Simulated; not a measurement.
Input and command of a plane-wave DFT calculation:

```yaml
crystal:
  lattice:
    - [0.0, 3.2358157777, 3.2358157777]
    - [3.2358157777, 0.0, 3.2358157777]
    - [3.2358157777, 3.2358157777, 0.0]
  atoms:
    - { symbol: Sn, position: [0.0, 0.0, 0.0] }
    - { symbol: Sb, position: [0.25, 0.25, 0.25] }
basis:
  ecutwfc: 420
kpoints:
  mp_grid: { grid: [12, 12, 12] }
hamiltonian:
  xc: pbesol
scf:
  occupations: { method: gaussian, width: 0.1 }
output:
  forces: true
  stress: true
  eigenvalues: true
relax:
  adjacent_minimum: "off"
  f_tol: 0.01
  max_steps: 60
  cell: { stress_tol: 0.1 }
```

```bash
dft run input.yaml --threads 1 --pin off --max-ram 2560MiB --backend cpu --events-out ev --progress --plain --runs-dir out
```

Processor: Intel(R) Xeon(R) Platinum 8488C (Sapphire Rapids), 1 thread, on a host shared with other jobs.

**Question.** How long does it run, and how much memory does it take?

**Answer.** About 63 s on 1 thread of Intel(R) Xeon(R) Platinum 8488C (Sapphire Rapids) (shared host), peak memory 0.5 GiB. It solves 19 bands at 72 k points (the mesh reduced by the symmetry that the task leaves, which can be less than the crystal's) with about 1471 plane waves (on the last cell), in 23 SCF iterations over 4 ionic steps.
